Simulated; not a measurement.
Runs of the program on CuCl2. It takes space group P4/mmm (No. 123, tetragonal). The conventional cell has a = 4.521 Å, b = 4.521 Å, c = 4.318 Å, α = 90.00°, β = 90.00°, γ = 90.00°. Around Cu (site symmetry 4/mmm) lie 4 Cl at 2.26 Å. Around Cl (site symmetry mmm) lie 2 Cu at 2.26 Å. Measurements of this composition are mostly on another form, of space group No. 12.

```csv
level,U,hubbard projectors,double counting,gap on the mesh (eV),pressure (GPa),relaxed volume (Å³/atom)
r2SCAN+U,Cu d U = 8 eV,ortho-atomic (the default),fll (the default),none,0.0,26.88
r2SCAN+U,Cu d U = 6 eV,ortho-atomic (the default),fll (the default),none,0.0,26.81
r2SCAN,-,-,-,none,0.0,(a)
r2SCAN+U,Cu d U = 5 eV,ortho-atomic (the default),fll (the default),none,0.0,26.82
r2SCAN+U,Cu d U = 4 eV,ortho-atomic (the default),fll (the default),none,0.0,26.84
r2SCAN+U,Cu d U = 3 eV,ortho-atomic (the default),fll (the default),none,0.0,26.86
r2SCAN+U,Cu d U = 2 eV,ortho-atomic (the default),fll (the default),none,0.0,(b)
r2SCAN+U,Cu d U = 1 eV,ortho-atomic (the default),fll (the default),none,0.0,(c)
```

Alike in all rows: task relaxation of cell and atoms; potentials or basis built-in PAW; no spin polarisation; cell relaxed; k mesh 6 × 6 × 6; cutoff (eV) 500; smearing fermi-dirac 0.05 eV.

Q: Fill in the values left out.

A: (a) 26.98; (b) 26.90; (c) 26.93.

Caveats: the plane-wave basis is chosen anew once the cell has moved, so the energies of steps on either side of that aren't comparable; an odd number of electrons without spin polarisation forces a metal; a magnetic or distorted state may lie lower; the run has no spin polarisation; the PAW data sets come from PBE, with cores solved anew for the run's functional, which leaves a small shift of forces and pressure; U without spin polarisation on a metal has little footing (some runs); semilocal functionals often make such compounds metallic where correlation or magnetic order opens a gap, which also shifts bond lengths (some runs).

A gap of «none» marks a metal or a gap under the smearing width.

Wall times with 3 atoms in the input: r2SCAN cell relaxation, 56 s; r2SCAN+U cell relaxation (7 runs), 57 to 65 s each. They ran on 2 threads of Arm Neoverse V1. Launch command: `dft run input.yaml --threads 2 --pin off --max-ram 5632MiB --backend cpu --events-out ev --progress --plain --runs-dir out`. Each time covers all that its run computed. The hosts were shared, so the times are rough. The program was a development build.
